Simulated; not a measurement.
A run of the program is set up as follows.

The input input.yaml:

```yaml
crystal:
  lattice:
    - [2.83, 0.0, 0.0]
    - [0.0, 2.83, 0.0]
    - [0.0, 0.0, 3.66]
  atoms:
    - { symbol: Pt, position: [0.5, 0.5, 0.5] }
    - { symbol: Mn, position: [0.0, 0.0, 0.0], spin: 4.0 }
hamiltonian:
  xc: revpbe
  pseudopotentials: { kind: paw }
  dispersion: d4
magnetization:
  spin_polarized: true
kpoints:
  mp_grid: { grid: [9, 9, 7] }
scf:
  occupations: { method: fermi_dirac, width: 0.05 }
output:
  forces: true
  stress: true
  eigenvalues: true
relax:
  f_tol: 0.01
  max_steps: 40
  cell: { stress_tol: 0.05 }
```

Potentials or basis: built-in PAW.

The run is started by

```console
$ dft run input.yaml --threads 2 --pin off --max-ram 5632MiB --backend cpu --events-out ev --progress --plain --runs-dir out
```

Task: What does it give for the relaxed cell?

Result: a = 2.930 Å, b = 2.930 Å, c = 3.432 Å, α = 90.00°, β = 90.00°, γ = 90.00°.

Task: Estimate the absolute moment.

Result: 4.50 μB per cell.

Task: What does it give for the band gap on the k mesh?

Result: None (metal or under the smearing width).

The path:
| step | energy change (eV) | largest force (eV/Å) | volume (Å³) |
| --- | --- | --- | --- |
| 1 | 0.0000 | 0.0000 | 29.31 |
| 2 | -0.0235 | 0.0000 | 29.21 |
| 3 | -0.0297 | 0.0000 | 29.90 |
| 4 | -0.0394 | 0.0000 | 29.43 |
| 5 | -0.0395 | 0.0000 | 29.45 |
| 6 | -0.0395 | 0.0000 | 29.46 |
| 7 | -0.0396 | 0.0000 | 29.46 |

Caveat: the plane-wave basis is chosen anew once the cell has moved, so the energies of steps on either side of that aren't comparable; pairwise dispersion overbinds metals, which lowers pressure and volume; the PAW data sets come from PBE, with cores solved anew for the run's functional, which leaves a small shift of forces and pressure. The run has no spin-orbit coupling, so splittings on Pt are missing.

The revPBE+D4 cell relaxation behind this (2 atoms in its input) needed 69 s of wall time on 2 threads of AMD EPYC (Zen 3), with a peak memory of 0.4 GiB. The host was shared, and the program was a development build.
